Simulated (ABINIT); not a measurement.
Crystal: HgS.

```
Hg S
1.0
     0.00000    2.92585    2.92585
     2.92585    0.00000    2.92585
     2.92585    2.92585    0.00000
Hg S
1 1
Cartesian
  0.0000 0.0000 0.0000
  4.3888 4.3888 4.3888
```

Measurements of this composition are mostly on another form, of space group No. 152.

Program: ABINIT 10.8.3 (patched build). Alike in all runs: task band structure; no spin polarisation; cell as given; k mesh 8 × 8 × 8; smearing fermi-dirac 0.05 eV.

Task: Order these runs on this cell by their pressure, lowest first.
A. level PBEsol; potentials or basis PseudoDojo NC SR PBEsol v0.4.1 standard; cutoff (eV) 898
B. level LDA-Teter; potentials or basis PseudoDojo NC SR LDA v0.4.1 standard; cutoff (eV) 816
C. level BLYP; potentials or basis PseudoDojo NC SR PBE v0.4.1 standard; cutoff (eV) 898

Result: B (-1.4 GPa), A (0.7 GPa), C (8.5 GPa).

Caveats: the potentials were made for another functional, which shifts forces and pressure (some runs).

Wall times with 2 atoms in the input: LDA-Teter band structure, 3.5 min; BLYP band structure, 3.6 min; PBEsol band structure, 4.6 min. They ran on one thread of Arm Neoverse V1. This isn't a like-for-like benchmark. The hosts were shared with other jobs, which can slow a run.
